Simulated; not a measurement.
Polymorphs of FeSb

Computed with DFT PBE, scalar-relativistic, plane waves, PAW. Settings: cutoff 420 eV, Γ-centred meshes no coarser than 0.19 Å⁻¹ for metals and 0.3 Å⁻¹ for insulators (2π included), Gaussian smearing.

These are static lattice energies at zero pressure. The comparison covers the computed candidates alone. For metals, differences of a few meV/atom aren't resolved. Spin–orbit coupling is left out. Magnetic atoms first started from parallel or listed moments, and other orders weren't tried. The functional can misorder magnetic and non-magnetic phases.

```tsv
#	started from	space group	atoms	V (Å³/atom)	ΔE (meV/atom)	gap on mesh (eV)	net m per atom / largest site m (μB)
1	database cell	P6_3/mmc (No. 194)	4	17.6	0	0.00	0.66 / 1.42
2	caesium chloride type	Pm-3m (No. 221)	2	16.1	352	0.00	0.54 / 1.21
3	rock salt type	Fm-3m (No. 225)	2	19.4	413	0.00	1.26 / 2.52
```

The lowest structure: Space group P6_3/mmc (No. 194), hexagonal, a = 4.026 Å, c = 5.005 Å. Fe is coordinated by 2 Fe at 2.50 Å and 6 Sb at 2.64 Å; around Sb lie 6 Fe at 2.64 Å. Its energy against the elements is 0.03 eV/atom, so it is unstable even against them. The zero of energy is the lowest elemental structures computed at the same level; no fitted shifts are applied.

Space group P6_3/mmc (No. 194). a = 4.026 Å, b = 4.026 Å, c = 5.005 Å, α = 90.00°, β = 90.00°, γ = 120.00°
| atom | site | symmetry | x | y | z |
| --- | --- | --- | --- | --- | --- |
| Fe | 2a | -3m. | 0.0000 | 0.0000 | 0.0000 |
| Sb | 2c | -6m2 | 0.3333 | 0.6667 | 0.2500 |

The second: Space group Pm-3m (No. 221), cubic, a = 3.181 Å. Fe has 8 Sb at 2.75 Å and 6 Fe at 3.18 Å; Sb has 8 Fe at 2.75 Å and 6 Sb at 3.18 Å.

(1) At what pressure would number 2, the only denser structure, take over if both were incompressible?

Results:

(1) ΔE/ΔV is 352 meV/atom over 17.56 − 16.09 Å³/atom, about 38 GPa. This crude estimate ignores compression.

Time and hardware: 8 of the runs behind this needed 12 s to 4.8 min of wall time each (median 51 s), on 1 to 2 threads of Arm Neoverse V1 or Arm Neoverse V2 (where recorded). Launch command of the longest: `dft run input.yaml --threads 1 --pin off --max-ram 2560MiB --backend cpu --events-out ev --progress --plain --runs-dir out`. Some hosts were shared with other jobs. The program was a development build.
